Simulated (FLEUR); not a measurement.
# GeSe (Pnma) in FLEUR: a series of runs

The runs below take GeSe through band structure, equation of state, with LDA (Moruzzi-Janak-Williams), PW91.

Everything below comes from runs of FLEUR MaX-R8.1 (later development tree). Logs are shortened: lines on timing, memory, paths and dates and some standing lists are left out, and cuts for length are marked.

**1. Starting point**

Symmetry: Pnma, No. 62, orthorhombic system. Conventional cell: a = 10.790 Å, b = 3.820 Å, c = 4.380 Å, α = 90.00°, β = 90.00°, γ = 90.00°. Se (site symmetry m) is surrounded by 3 Ge at 2.54 to 2.58 Å. Ge (site symmetry m) has 3 Se at 2.54 to 2.58 Å as nearest neighbours.

**2. Band structure, LDA (Moruzzi-Janak-Williams)**

inp.xml reads:

```xml
<?xml version="1.0" encoding="UTF-8" standalone="no"?>
<fleurInput fleurInputVersion="0.39">
   <comment>
      GeSe                                                                                                
   </comment>
   <calculationSetup>
      <cutoffs Kmax="3.8" Gmax="11.8" GmaxXC="11.8" numbands="0"/>
      <scfLoop itmax="60" minDistance="0.00001" maxIterBroyd="15" imix="Anderson" alpha="0.05" precondParam="0.0" spinf="2.0" sdNocoIR="T"/>
      <coreElectrons ctail="T" frcor="F" kcrel="0" coretail_lmax="0"/>
      <xcFunctional name="mjw" relativisticCorrections="F"/>
      <magnetism jspins="1"/>
      <soc l_soc="F" theta="0.0" phi="0.0" spav="F"/>
      <expertModes spex="0" secvar="F"/>
      <geometryOptimization l_f="F" forcealpha="1.0" forcemix="BFGS" epsdisp="0.00001" epsforce="0.00001"/>
      <ldaU l_linMix="F" mixParam="0.05" spinf="1.0"/>
   </calculationSetup>
   <cell>
      <bzIntegration valenceElectrons="152.0" mode="hist" fermiSmearingEnergy="0.00183747">
         <kPointListSelection listName="default-1"/>
         <!-- k-points included here -->
         <xi:include xmlns:xi="http://www.w3.org/2001/XInclude" href="kpts.xml"> </xi:include>
      </bzIntegration>
      <!-- symmetry operations included here -->
[... 42 lines left out ...]
   </atomSpecies>
   <atomGroups>
      <atomGroup species="Selenium (Se)">
         <relPos label="                   1">.1480000000 1.000/4.000 -.4970000000</relPos>
         <relPos label="                   2">-.3520000000 1.000/4.000 -.0030000000</relPos>
         <relPos label="                   3">.3520000000 -1.000/4.000 .0030000000</relPos>
         <relPos label="                   4">-.1480000000 -1.000/4.000 .4970000000</relPos>
         <force calculate="T" relaxXYZ="TTT"/>
      </atomGroup>
      <atomGroup species="Germanium (Ge)">
         <relPos label="                   5">-.1210000000 1.000/4.000 .1060000000</relPos>
         <relPos label="                   6">.3790000000 1.000/4.000 .3940000000</relPos>
         <relPos label="                   7">-.3790000000 -1.000/4.000 -.3940000000</relPos>
         <relPos label="                   8">.1210000000 -1.000/4.000 -.1060000000</relPos>
         <force calculate="T" relaxXYZ="TTT"/>
      </atomGroup>
   </atomGroups>
   <output dos="F" band="F" slice="F">
      <checks vchk="F" cdinf="F"/>
      <bandDOS minEnergy="-.5*Htr" maxEnergy="0.5*Htr" sigma="0.015" storeEVData="T"/>
      <vacuumDOS vacdos="F" integ="F" star="F" nstars="0" locx1="0.0" locy1="0.0" locx2="0.0" locy2="0.0" nstm="0" tworkf="0.0"/>
      <unfoldingBand unfoldBand="F" supercellX="1" supercellY="1" supercellZ="1"/>
      <plotting iplot="0" polar="F">
         <plot TwoD="T" vec1="  1.0  0.0  0.0" vec2="  0.0  1.0  0.0" vec3="  0.0  0.0  1.0" zero="  0.0  0.0  0.0" file="plot"/>
      </plotting>
      <chargeDensitySlicing numkpt="0" minEigenval="0.0" maxEigenval="0.0" nnne="0" pallst="F"/>
      <specialOutput eonly="F"/>
      <moessbauerParams electricFieldGradient="T" isomerShift="T" coreHyperfine="T" valenceHyperfine="T"/>
      <magneticCircularDichroism mcd="F" energyLo="-10.0" energyUp="0.0"/>
   </output>
  <!-- We include the file relax.xml here to enable relaxations (see documentation) -->
  <xi:include xmlns:xi="http://www.w3.org/2001/XInclude" href="relax.xml"> <xi:fallback/> </xi:include>
</fleurInput>
```

crystal.txt reads:

```
GeSe
&input cartesian=F /
10.7900000000  0.0000000000  0.0000000000
0.0000000000  3.8200000000  0.0000000000
0.0000000000  0.0000000000  4.3800000000
1.8897261246
1.0 1.0 1.0

8
34 0.1480000000  0.2500000000  0.5030000000
34 0.6480000000  0.2500000000  0.9970000000
34 0.3520000000  0.7500000000  0.0030000000
34 0.8520000000  0.7500000000  0.4970000000
32 0.8790000000  0.2500000000  0.1060000000
32 0.3790000000  0.2500000000  0.3940000000
32 0.6210000000  0.7500000000  0.6060000000
32 0.1210000000  0.7500000000  0.8940000000

&kpt div1=3 div2=7 div3=6 gamma=T /
```

inp.xml (bands) reads:

```
<?xml version="1.0" encoding="UTF-8" standalone="no"?>
<fleurInput fleurInputVersion="0.39">
   <comment>
      GeSe                                                                                                
   </comment>
   <calculationSetup>
      <cutoffs Kmax="3.8" Gmax="11.8" GmaxXC="11.8" numbands="0"/>
      <scfLoop itmax="60" minDistance="0.00001" maxIterBroyd="15" imix="Anderson" alpha="0.05" precondParam="0.0" spinf="2.0" sdNocoIR="T"/>
      <coreElectrons ctail="T" frcor="F" kcrel="0" coretail_lmax="0"/>
      <xcFunctional name="mjw" relativisticCorrections="F"/>
      <magnetism jspins="1"/>
      <soc l_soc="F" theta="0.0" phi="0.0" spav="F"/>
      <expertModes spex="0" secvar="F"/>
      <geometryOptimization l_f="F" forcealpha="1.0" forcemix="BFGS" epsdisp="0.00001" epsforce="0.00001"/>
      <ldaU l_linMix="F" mixParam="0.05" spinf="1.0"/>
   </calculationSetup>
   <cell>
      <bzIntegration valenceElectrons="152.0" mode="hist" fermiSmearingEnergy="0.00183747">
         <kPointListSelection listName="path-1"/>
         <!-- k-points included here -->
         <xi:include xmlns:xi="http://www.w3.org/2001/XInclude" href="kpts.xml"> </xi:include>
      </bzIntegration>
      <!-- symmetry operations included here -->
[... 46 lines left out ...]
         <relPos label="                   2">-.3520000000 1.000/4.000 -.0030000000</relPos>
         <relPos label="                   3">.3520000000 -1.000/4.000 .0030000000</relPos>
         <relPos label="                   4">-.1480000000 -1.000/4.000 .4970000000</relPos>
         <force calculate="T" relaxXYZ="TTT"/>
      </atomGroup>
      <atomGroup species="Germanium (Ge)">
         <relPos label="                   5">-.1210000000 1.000/4.000 .1060000000</relPos>
         <relPos label="                   6">.3790000000 1.000/4.000 .3940000000</relPos>
         <relPos label="                   7">-.3790000000 -1.000/4.000 -.3940000000</relPos>
         <relPos label="                   8">.1210000000 -1.000/4.000 -.1060000000</relPos>
         <force calculate="T" relaxXYZ="TTT"/>
      </atomGroup>
   </atomGroups>
   <output dos="F" band="T" slice="F">
      <checks vchk="F" cdinf="F"/>
      <bandDOS minEnergy="-.5*Htr" maxEnergy="0.5*Htr" sigma="0.015" storeEVData="T"/>
      <vacuumDOS vacdos="F" integ="F" star="F" nstars="0" locx1="0.0" locy1="0.0" locx2="0.0" locy2="0.0" nstm="0" tworkf="0.0"/>
      <unfoldingBand unfoldBand="F" supercellX="1" supercellY="1" supercellZ="1"/>
      <plotting iplot="0" polar="F">
         <plot TwoD="T" vec1="  1.0  0.0  0.0" vec2="  0.0  1.0  0.0" vec3="  0.0  0.0  1.0" zero="  0.0  0.0  0.0" file="plot"/>
      </plotting>
      <chargeDensitySlicing numkpt="0" minEigenval="0.0" maxEigenval="0.0" nnne="0" pallst="F"/>
      <specialOutput eonly="F"/>
      <moessbauerParams electricFieldGradient="T" isomerShift="T" coreHyperfine="T" valenceHyperfine="T"/>
      <magneticCircularDichroism mcd="F" energyLo="-10.0" energyUp="0.0"/>
   </output>
  <!-- We include the file relax.xml here to enable relaxations (see documentation) -->
  <xi:include xmlns:xi="http://www.w3.org/2001/XInclude" href="relax.xml"> <xi:fallback/> </xi:include>
</fleurInput>
```

Potentials or basis: all-electron, FLAPW.

Started as:

```
> inpgen -f crystal.txt -profile fastHighL
> # inp.xml edited to the form shown
> fleur_MPI
> fleur_MPI   # second run, on inp.xml (bands)
```

Standard output:

```text
Welcome to FLEUR        (www.flapw.de)
      MaX-Release 8.1          (www.max-centre.eu)

 ========== k-point set info ==========
 Selected k-point list: default-1
 k-point list type: mesh
 3 x 7 x 6
 Number of k points: 32

 ------------Calculation Setup---------------------------
 Number of MPI-tasks      :            1
 Number of PE/node        :            1
 Number of OMP-threads    :            1
 Most efficient MPI parallelization for:
           1           2           4           8          16          32
 Additional eigenvalue parallelization possible
 Number of basis functions:         1486
 Approximate size of matrices (H+S) per k-point:         0.033 GB
 --------------------------------------------------------
 Iteration:     1   Distance:       5.07121732 me/bohr^3
 Iteration:     2   Distance:       4.61780570 me/bohr^3
 Iteration:     3   Distance:       2.59042670 me/bohr^3
 Iteration:     4   Distance:       0.86511864 me/bohr^3
 Iteration:     5   Distance:       0.54740362 me/bohr^3
 Iteration:     6   Distance:       0.08913069 me/bohr^3
 Iteration:     7   Distance:       0.07018064 me/bohr^3
 Iteration:     8   Distance:       0.02640792 me/bohr^3
 Iteration:     9   Distance:       0.00812611 me/bohr^3
 Iteration:    10   Distance:       0.00651113 me/bohr^3
 Iteration:    11   Distance:       0.00186893 me/bohr^3
 Iteration:    12   Distance:       0.00064019 me/bohr^3
 Iteration:    13   Distance:       0.00041197 me/bohr^3
 Iteration:    14   Distance:       0.00010769 me/bohr^3
 Iteration:    15   Distance:       0.00002756 me/bohr^3
 Iteration:    16   Distance:       0.00002456 me/bohr^3
 Iteration:    17   Distance:       0.00001351 me/bohr^3
 Iteration:    18   Distance:       0.00000396 me/bohr^3

 ********************************************************************
 Run finished successfully
 Stop message:
   all done
 ********************************************************************
```

Wall time 10 min (1 thread of Arm Neoverse V2, shared host); peak memory 0.19 GiB.

Results:

```yaml
Free_energy: -492322.1408 eV
Band_gap_on_the_k_mesh: 0.57 eV, indirect (least direct gap 0.68 eV)
Band_gap_along_the_path: 0.62 eV, indirect (least direct gap 0.68 eV)
Valence_electrons_inside_the_program's_atomic_spheres: Se 13.95; Ge 19.96 (radii Se 2.22, Ge 2.22 bohr)
```

Levels at the corners of the path, in eV from the valence-band top:
| point | band 73 | band 74 | band 75 | band 76 | band 77 | band 78 | band 79 | band 80 |
| --- | --- | --- | --- | --- | --- | --- | --- | --- |
| Γ | -1.26 | -1.07 | -0.78 | -0.06 | 0.62 | 2.65 | 2.72 | 2.73 |
| X | -1.46 | -1.46 | -1.19 | -1.19 | 1.12 | 1.12 | 1.17 | 1.17 |
| S | -2.23 | -2.23 | -1.52 | -1.52 | 2.94 | 2.94 | 3.27 | 3.27 |
| Y | -1.01 | -1.01 | -0.38 | -0.38 | 1.32 | 1.32 | 2.06 | 2.06 |
| Γ | -1.26 | -1.07 | -0.78 | -0.06 | 0.62 | 2.65 | 2.72 | 2.73 |
| Z | -1.58 | -1.58 | -0.36 | -0.36 | 2.34 | 2.34 | 2.51 | 2.51 |
| U | -1.59 | -1.59 | -1.59 | -1.59 | 1.46 | 1.46 | 1.46 | 1.46 |
| R | -1.45 | -1.45 | -1.45 | -1.45 | 2.54 | 2.54 | 2.54 | 2.54 |
| T | -0.62 | -0.62 | -0.48 | -0.48 | 1.37 | 1.37 | 2.03 | 2.03 |
| Z | -1.58 | -1.58 | -0.36 | -0.36 | 2.34 | 2.34 | 2.51 | 2.51 |
| Y | -1.01 | -1.01 | -0.38 | -0.38 | 1.32 | 1.32 | 2.06 | 2.06 |
| T | -0.62 | -0.62 | -0.48 | -0.48 | 1.37 | 1.37 | 2.03 | 2.03 |
| U | -1.59 | -1.59 | -1.59 | -1.59 | 1.46 | 1.46 | 1.46 | 1.46 |
| X | -1.46 | -1.46 | -1.19 | -1.19 | 1.12 | 1.12 | 1.17 | 1.17 |
| S | -2.23 | -2.23 | -1.52 | -1.52 | 2.94 | 2.94 | 3.27 | 3.27 |
| R | -1.45 | -1.45 | -1.45 | -1.45 | 2.54 | 2.54 | 2.54 | 2.54 |

Core levels (eV from the Fermi level):
```csv
atom,levels
1 Se,"1s1/2 -12473.7, 2s1/2 -1598.3, 2p1/2 -1434.7, 2p3/2 -1393.0, 3s1/2 -207.1, 3p1/2 -151.1, 3p3/2 -145.2"
2 Se,"1s1/2 -12473.7, 2s1/2 -1598.3, 2p1/2 -1434.7, 2p3/2 -1393.0, 3s1/2 -207.1, 3p1/2 -151.1, 3p3/2 -145.2"
3 Se,"1s1/2 -12473.7, 2s1/2 -1598.3, 2p1/2 -1434.7, 2p3/2 -1393.0, 3s1/2 -207.1, 3p1/2 -151.1, 3p3/2 -145.2"
4 Se,"1s1/2 -12473.7, 2s1/2 -1598.3, 2p1/2 -1434.7, 2p3/2 -1393.0, 3s1/2 -207.1, 3p1/2 -151.1, 3p3/2 -145.2"
5 Ge,"1s1/2 -10933.4, 2s1/2 -1364.3, 2p1/2 -1214.4, 2p3/2 -1182.6"
6 Ge,"1s1/2 -10933.4, 2s1/2 -1364.3, 2p1/2 -1214.4, 2p3/2 -1182.6"
```

[end of part 1 of 2]
